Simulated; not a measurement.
# What DFT gives for NaNbSe₂

```yaml
crystal:
  lattice:
    - [1.74975, 3.03066, 0.00000]
    - [-1.74976, 3.03066, 0.00000]
    - [0.00000, 0.00000, 15.46993]
  atoms:
    - { symbol: Se, position: [0.33330, 0.33340, 0.14100] }
    - { symbol: Se, position: [0.66660, 0.66670, 0.64100] }
    - { symbol: Se, position: [0.33330, 0.33340, 0.35900] }
    - { symbol: Se, position: [0.66670, 0.66670, 0.85900] }
    - { symbol: Nb, position: [0.00000, 0.00000, 0.25000] }
    - { symbol: Nb, position: [0.00000, 0.00000, 0.75000] }
    - { symbol: Na, position: [0.00000, 0.00000, 0.00000] }
    - { symbol: Na, position: [0.00000, 0.00000, 0.50000] }
```

Single point with PBE, no spin polarisation. Cutoff 420 eV, PAW datasets, 11×11×3 Γ-centred k mesh, gaussian filling (width 0.2957 eV).

Is it stable against the elements?

-1.01 eV an atom against the elements' usual phases (free molecules for gases, crystals otherwise, with no correction for O₂ or N₂), so it is bound against them; other compounds may still compete. Relaxing would lower it.

Which atom feels the largest force, and which way?

The largest is on Se2 (and as large on other atoms): 0.13 eV/Å, components (0.00, 0.00, 0.13). It makes 50° with the line to a nearest neighbour, Nb6 at 2.63 Å.

Give the Bader charges.

Bader charges in e: Na +0.82, Nb +1.25, Se -1.04. In the mean Nb gives up most and Se takes most.

What is the band gap?

The gap is 0.46 eV, indirect (the least direct gap found is 1.11 eV).

Origin: a database entry at a rescaled volume. Caveats: wide smearing; the gap is not wide against the smearing.

Timing: the run behind this (8 atoms in its input) needed 78 s of wall time on one thread (processor not recorded). The program was a development build.
